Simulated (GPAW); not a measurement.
The system is Ti2O.

```
Ti O
1.0
     2.91940    0.00000    0.00000
    -1.45970    2.52827    0.00000
     0.00000    0.00000    4.71300
Ti O
2 1
Direct
  0.33333 0.66667 0.72126
  0.66667 0.33333 0.27874
  0.00000 0.00000 0.00000
```

- Program: GPAW 26.7.0
- Task: relaxation of cell and atoms
- Functional: PBEsol
- Dispersion: D3
- Potentials or basis: PAW data sets generated in the run's folder for this functional
- Cutoff: 800 eV
- Basis: pw
- k mesh: 8 × 8 × 4
- Occupations: fermi-dirac, width 0.05 eV
- Spin: no spin polarisation

At the start: pressure 0.5 GPa; volume 11.60 Å³/atom.

Q: How do energy, volume and symmetry change on relaxing?

A: Over 9 steps the energy falls by 28.2 meV/atom and the volume is 11.68 Å³/atom (+0.7 %); space group P-3m1 (No. 164, to 0.05 Å).

The path:
| step | energy change (eV) | largest force (eV/Å) | pressure (GPa) | volume (Å³) |
| --- | --- | --- | --- | --- |
| 1 | 0.0000 | 1.2853 | 0.52 | 34.79 |
| 2 | -0.0410 | 0.8921 | 0.43 | 34.81 |
| 3 | -0.0805 | 0.0467 | 0.75 | 34.86 |
| 4 | -0.0812 | 0.0108 | 0.62 | 34.89 |
| 5 | -0.0835 | 0.0533 | -0.07 | 35.02 |
| 6 | -0.0843 | 0.0388 | -0.43 | 35.09 |
| 7 | -0.0847 | 0.0058 | -0.51 | 35.10 |
| 8 | -0.0848 | 0.0106 | -0.39 | 35.07 |
| 9 | -0.0847 | 0.0145 | -0.16 | 35.04 |

Final structure:
```xyz
3
Lattice="2.9355 0.0000 0.0000 -1.4678 2.5422 0.0000 0.0000 0.0000 4.6949" Properties=species:S:1:pos:R:3 pbc="T T T"
Ti    0.0000    1.6948    3.4527
Ti    1.4678    0.8474    1.2421
O     0.0000    0.0000    0.0000
```

Caveat: the real-space grid changes only in steps as the cell moves; pairwise dispersion overbinds metals, which lowers pressure and volume.

Timing: the PBEsol+D3 cell relaxation behind this (3 atoms in its input) took 3.8 min of wall time on one thread of Arm Neoverse V1. The host was shared with other jobs.
